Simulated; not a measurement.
# BeSe (F-43m): convergence with k mesh

Aim: find how far k mesh must go before the results for BeSe settle, at PBEsol. This setting moves, with any that are tied to it; all else stays.

Program: an electronic-structure code. These are calculated values, not measurements. Logs are shortened: lines on timing, memory, paths and dates and some standing lists are left out, and cuts for length are marked.

**1. The crystal as given**

It takes space group F-43m (No. 216, cubic). Conventional cell: a = 5.070 Å, b = 5.070 Å, c = 5.070 Å, α = 90.00°, β = 90.00°, γ = 90.00°. Around Se (site symmetry -43m) lie 4 Be at 2.20 Å. Be (site symmetry -43m) has 4 Se at 2.20 Å as nearest neighbours.

**2. With k mesh 2 × 2 × 2**

File input.yaml:

```yaml
crystal:
  lattice:
    - [0.0, 2.535, 2.535]
    - [2.535, 0.0, 2.535]
    - [2.535, 2.535, 0.0]
  atoms:
    - { symbol: Se, position: [0.75, 0.75, 0.75] }
    - { symbol: Be, position: [0.0, 0.0, 0.0] }
kpoints:
  mp_grid: { grid: [2, 2, 2] }
scf:
  occupations: { method: fermi_dirac, width: 0.05 }
hamiltonian:
  xc: pbesol
  pseudopotentials: { kind: all_electron, lapw: { basis_error: 0.001 } }
output:
  forces: true
  stress: true
  eigenvalues: true
```

Potentials or basis: all-electron LAPW, scalar-relativistic.

The run is started by

```console
> dft run input.yaml --threads 1 --pin off --max-ram 3072MiB --backend cpu --events-out ev --progress --plain --runs-dir out
```

Log:

```text
Warning: RAYON_NUM_THREADS=1 ignored (pool sized by the plan → 1); use --threads N
LAPW: plane waves up to 8.236 Å⁻¹, error target 1.0e-3 eV per atom; small_component_spin mean_spin; Be in spheres of 0.906 Å, 4 of its electrons in bands, Dirac shells []; Se in spheres of 1.290 Å, 24 of its electrons in bands, Dirac shells [] (how accurate: hamiltonian.pseudopotentials.lapw.basis_error, Limitations)
Engine: dft, x86_64-unknown-linux-gnu
Pseudopotentials: kind: all_electron
Pseudopotential: Se, LAPW, valence charge 24, lapw/all_electron/scalar/gaussian/Se, Koelling and Harmon's equation, gaussian nucleus
Pseudopotential: Be, LAPW, valence charge 4, lapw/all_electron/scalar/gaussian/Be, Koelling and Harmon's equation, gaussian nucleus
Functional definition: PBEsol
  exchange = pbesol_x
  correlation = pbesol_c
Crystal: 2 atoms, lattice volume = 32.581 Å³
Basis set: ecut = 258.4148571475001 eV, 331 PW (Γ), exchange–correlation at level 2
Bands: 18, of which v1, the nominal top of the filled ones, is band 14 counted from 1 (13 counted from 0)
Symmetry: 24 space group operations
Space group: F-43m (ITA 216), of the structure as read, at distance tolerance 3.2e-5 Å
k-points: 3 of 8
Non-local potential: Se, projectors of the file, none
Non-local potential: Be, projectors of the file, none
Initial density: superposition of atomic densities (chi_scale 0.1, normalization cell, long waves kept (reshape's long-wave potential 0.00 eV rms))
Initial wavefunctions: plane waves of lowest kinetic energy (no species holds an atomic orbital)
Functional: x = pbesol(κ = 0.804, μ = 0.12345679012345678), c = pbesol(β = 0.046)
iter 1 solved again at ethr=2.84e-3 eV; its pass at ethr=1.00e-1 eV (dr2=7.95e-1 eV) is discarded
SCF iter   1: F=—  HF=-66480.383511 eV  |F-HF|=—  |Δ(HF+E_count)|=         —  Δρ=4.39e-2  dr2=7.96e-1  ethr=2.84e-3  ⟨swp⟩=2.0  Hψ=354  notcnv=0
preconditioner: auto → none  [insulator: Δε(μ)=2.620 eV  Ē_g=12.073 eV  σ=0.050 eV  W_gap=1.00  n_scr=14 (ndim 8)  ℏωp=18.4 eV  f_vac=0.000  D(μ)=0.00/eV (n_scr^D=0)  ε∞_Penn≈3.3]
SCF iter   2: F=—  HF=-66480.144751 eV  |F-HF|=—  |Δ(HF+E_count)|=   2.39e-1  Δρ=1.77e-2  dr2=1.24e-1  ethr=2.84e-3  ⟨swp⟩=2.0  Hψ=162  notcnv=0
iter 3 solved again at ethr=1.64e-5 eV; its pass at ethr=4.43e-4 eV (dr2=4.61e-3 eV) is discarded
SCF iter   3: F=—  HF=-66480.123284 eV  |F-HF|=—  |Δ(HF+E_count)|=   2.15e-2  Δρ=3.05e-3  dr2=4.63e-3  ethr=1.64e-5  ⟨swp⟩=2.0  Hψ=274  notcnv=0
SCF iter   4: F=—  HF=-66480.121514 eV  |F-HF|=—  |Δ(HF+E_count)|=         —  Δρ=8.27e-4  dr2=2.27e-4  ethr=1.64e-5  ⟨swp⟩=2.0  Hψ=150  notcnv=0
the basis was enlarged: its passes take 368.6 KiB over the memory plan, 1 of 1 planned eigensolver slots
SCF iter   5: F=—  HF=-66480.121729 eV  |F-HF|=—  |Δ(HF+E_count)|=   2.15e-4  Δρ=7.73e-5  dr2=1.82e-6  ethr=8.10e-7  ⟨swp⟩=2.7  Hψ=155  notcnv=0
SCF iter   6: F=—  HF=-66480.121725 eV  |F-HF|=—  |Δ(HF+E_count)|=   4.01e-6  Δρ=2.59e-5  dr2=1.33e-7  ethr=6.51e-9  ⟨swp⟩=3.0  Hψ=154  notcnv=0
SCF iter   7: F=-66480.121725 eV  HF=-66480.121725 eV  |F-HF|=1.25e-8  |Δ(HF+E_count)|=   2.84e-7  Δρ=4.93e-6  dr2=6.50e-9  ethr=4.76e-10  ⟨swp⟩=3.0  Hψ=162  notcnv=0
SCF 1 converged in 7 iterations: F = -66480.121725 eV  dr2 = 6.50e-9
SCF converged after 7 iterations
Free energy (F): -66480.121725 eV
Harris-Foulkes:  -66480.121725 eV  (|F-HF|=1.25e-8)
Internal energy: -66480.121725 eV  (E = F + TS)
E sigma→0 (E₀):  -66480.121725 eV
Fermi energy:    9.448720 eV
--- Per-component energies (eV) ---
  E_band       = -1758.874159
  E_kinetic    = 68044.876440
  E_xc         = -2428.353056
  E_electrostatic = -132096.645109  (all electrons and nuclei)
  E_smearing   = -0.000000  (= −TS)
  E_closure    = 0.000000  (closes the sum)
  E_atoms      = -66472.489251  (free atoms, spherical and without spin; not in F)
  Σ components = -66480.121725   (vs F -66480.121725, Δ=0.00e0)
  Basis errors (estimates in eV, not in F): energy 5.1e-4 per atom: plane waves 4.8e-4 (2.8e-4 summed), levels above the bands 1.0e-94, relativity 3.2e-8, radial functions 2.9e-5, core shells 9.2e-11; eigenvalues (radial functions only) 1.9e-6; not estimated: angular momenta, meshes, grids; target (lapw.basis_error) 1.0e-3; muffin-tin radii Be 0.906 Å, Se 1.290 Å
--- Forces (eV/Å), atoms counted from 1 ---
  atom   1  Se     0.00000000    -0.00000000     0.00000000
  atom   2  Be    -0.00000000     0.00000000    -0.00000000
  max |Σ_I F_I| component: 5.44e-17 eV/Å
--- Stress (GPa, compression-positive) ---
       13.611281       0.000000      -0.000000
        0.000000      13.611281       0.000000
       -0.000000       0.000000      13.611281
  P = ⅓ Tr σ = 13.6113 GPa (136.113 kbar)
--- Band table (eV) ---
  k-point 0: bands = ["-197.9213", "-137.5881", "-137.5881", "-137.5881", "-90.8458", "-38.0465", "-38.0465", "-38.0465", "-38.0398", "-38.0398", "-5.7693", "8.3493", "8.3493", "8.3493", "12.8278", "13.1265", "13.1265", "13.1265"]
  k-point 1: bands = ["-197.9213", "-137.5881", "-137.5881", "-137.5881", "-90.8457", "-38.0457", "-38.0455", "-38.0455", "-38.0395", "-38.0395", "-4.2592", "2.1871", "7.1678", "7.1678", "12.6240", "14.0861", "14.0861", "18.1263"]
  k-point 2: bands = ["-197.9213", "-137.5881", "-137.5881", "-137.5881", "-90.8457", "-38.0468", "-38.0443", "-38.0443", "-38.0404", "-38.0389", "-3.7408", "2.9049", "5.4422", "5.4422", "10.5481", "12.2648", "20.2803", "20.2803"]
```

Run time: 3.2 s. Hardware: 1 thread of Intel Xeon at 2.50GHz (Skylake/Cascade Lake), shared host; peak memory 0.24 GiB.

What came out:

```
Free energy            : -66480.1217 eV
Pressure               : 13.6 GPa
Band gap on the k mesh : 2.20 eV, indirect (least direct gap 4.48 eV)
```

**3. With k mesh 3 × 3 × 3**

input.yaml, as its differences from that of step 2:

```diff
@@ -9,3 +9,3 @@
 kpoints:
-  mp_grid: { grid: [2, 2, 2] }
+  mp_grid: { grid: [3, 3, 3] }
 scf:
```

Potentials or basis: all-electron LAPW, scalar-relativistic.

The run is started by

```console
> dft run input.yaml --threads 1 --pin off --max-ram 3072MiB --backend cpu --events-out ev --progress --plain --runs-dir out
```

It took 3.4 s on 1 thread of Intel Xeon at 2.50GHz (Skylake/Cascade Lake), shared host; peak memory 0.24 GiB.

Results:

```yaml
Free_energy: -66481.5916 eV
Pressure: 5.1 GPa
Band_gap_on_the_k_mesh: 3.01 eV, indirect (least direct gap 4.52 eV)
```

**4. With k mesh 4 × 4 × 4**

input.yaml, as its differences from that of step 3:

```diff
@@ -9,3 +9,3 @@
 kpoints:
-  mp_grid: { grid: [3, 3, 3] }
+  mp_grid: { grid: [4, 4, 4] }
 scf:
```

The run is started by

```console
> dft run input.yaml --threads 1 --pin off --max-ram 3072MiB --backend cpu --events-out ev --progress --plain --runs-dir out
```

Wall time 5.1 s (1 thread of Intel Xeon at 2.50GHz (Skylake/Cascade Lake), shared host); peak memory 0.24 GiB.

Results:

```yaml
Free_energy: -66481.8371 eV
Pressure: 3.5 GPa
Band_gap_on_the_k_mesh: 2.37 eV, indirect (least direct gap 4.54 eV)
```

**5. With k mesh 6 × 6 × 6**

input.yaml, as its differences from that of step 4:

```diff
@@ -9,3 +9,3 @@
 kpoints:
-  mp_grid: { grid: [4, 4, 4] }
+  mp_grid: { grid: [6, 6, 6] }
 scf:
```

The run is started by

```console
> dft run input.yaml --threads 1 --pin off --max-ram 3072MiB --backend cpu --events-out ev --progress --plain --runs-dir out
```

Wall time 6.8 s (1 thread of Intel Xeon at 2.50GHz (Skylake/Cascade Lake), shared host); peak memory 0.25 GiB.

What came out:

```
Free energy            : -66481.9042 eV
Pressure               : 3.0 GPa
Band gap on the k mesh : 2.39 eV, indirect (least direct gap 4.54 eV)
```

**6. With k mesh 7 × 7 × 7**

input.yaml, as its differences from that of step 5:

```diff
@@ -9,3 +9,3 @@
 kpoints:
-  mp_grid: { grid: [6, 6, 6] }
+  mp_grid: { grid: [7, 7, 7] }
 scf:
```

Potentials or basis: all-electron LAPW, scalar-relativistic.

The run is started by

```console
> dft run input.yaml --threads 1 --pin off --max-ram 3072MiB --backend cpu --events-out ev --progress --plain --runs-dir out
```

Run time: 8.5 s. Hardware: 1 thread of Intel Xeon at 2.50GHz (Skylake/Cascade Lake), shared host; peak memory 0.26 GiB.

Results:

- Free energy: -66481.9078 eV
- Pressure: 2.9 GPa
- Band gap on the k mesh: 2.53 eV, indirect (least direct gap 4.54 eV)

**7. With k mesh 9 × 9 × 9**

input.yaml, as its differences from that of step 6:

```diff
@@ -9,3 +9,3 @@
 kpoints:
-  mp_grid: { grid: [7, 7, 7] }
+  mp_grid: { grid: [9, 9, 9] }
 scf:
```

The run is started by

```console
> dft run input.yaml --threads 1 --pin off --max-ram 3072MiB --backend cpu --events-out ev --progress --plain --runs-dir out
```

Wall time 14 s (1 thread of Intel Xeon at 2.50GHz (Skylake/Cascade Lake), shared host); peak memory 0.27 GiB.

What came out:

```
Free energy            : -66481.9091 eV
Pressure               : 2.9 GPa
Band gap on the k mesh : 2.47 eV, indirect (least direct gap 4.54 eV)
```

**8. With k mesh 11 × 11 × 11**

input.yaml, as its differences from that of step 7:

```diff
@@ -9,3 +9,3 @@
 kpoints:
-  mp_grid: { grid: [9, 9, 9] }
+  mp_grid: { grid: [11, 11, 11] }
 scf:
```

The run is started by

```console
> dft run input.yaml --threads 1 --pin off --max-ram 3072MiB --backend cpu --events-out ev --progress --plain --runs-dir out
```

Run time: 18 s. Hardware: 1 thread of Intel Xeon at 2.50GHz (Skylake/Cascade Lake), shared host; peak memory 0.29 GiB.

The run converged. Its results:

```
Free energy            : -66481.9092 eV
Pressure               : 2.9 GPa
Band gap on the k mesh : 2.45 eV, indirect (least direct gap 4.54 eV)
```

**9. With k mesh 13 × 13 × 13**

input.yaml, as its differences from that of step 8:

```diff
@@ -9,3 +9,3 @@
 kpoints:
-  mp_grid: { grid: [11, 11, 11] }
+  mp_grid: { grid: [13, 13, 13] }
 scf:
```

Potentials or basis: all-electron LAPW, scalar-relativistic.

The run is started by

```console
> dft run input.yaml --threads 1 --pin off --max-ram 3072MiB --backend cpu --events-out ev --progress --plain --runs-dir out
```

Run time: 31 s. Hardware: 1 thread of Intel Xeon at 2.50GHz (Skylake/Cascade Lake), shared host; peak memory 0.33 GiB.

It converged, with:

- Free energy: -66481.9092 eV
- Pressure: 2.9 GPa
- Band gap on the k mesh: 2.43 eV, indirect (least direct gap 4.54 eV)

**10. Summary**

| k mesh | energy less the tightest run, at zero smearing (meV/atom) | pressure (GPa) | gap on the mesh (eV) | SCF cycles | CPU time (s) | peak memory (GiB) |
| --- | --- | --- | --- | --- | --- | --- |
| 2 × 2 × 2 | 893.76 | 13.61 | 2.199 | 7 | 3.2 | 0.24 |
| 3 × 3 × 3 | 158.83 | 5.13 | 3.010 | 6 | 3.4 | 0.24 |
| 4 × 4 × 4 | 36.09 | 3.51 | 2.370 | 7 | 5 | 0.24 |
| 6 × 6 × 6 | 2.55 | 2.98 | 2.385 | 6 | 6.8 | 0.25 |
| 7 × 7 × 7 | 0.74 | 2.94 | 2.528 | 6 | 8.5 | 0.26 |
| 9 × 9 × 9 | 0.07 | 2.93 | 2.473 | 6 | 14 | 0.27 |
| 11 × 11 × 11 | 0.01 | 2.93 | 2.445 | 6 | 18 | 0.29 |
| 13 × 13 × 13 | 0.00 | 2.93 | 2.429 | 6 | 31 | 0.33 |

Against the tightest run, the energy stays within 1 meV/atom from 7 × 7 × 7 on; the pressure stays within 0.1 GPa from 6 × 6 × 6 on. Not settled before the last step: the gap on the mesh (to 0.01 eV). Meshes of other sizes hit other points, so gaps and Fermi surfaces needn't settle smoothly. The tightest run that finished is the yardstick and may itself not be fully converged.

Caveats: an odd mesh through Γ misses points on the zone boundary, where band edges often lie.
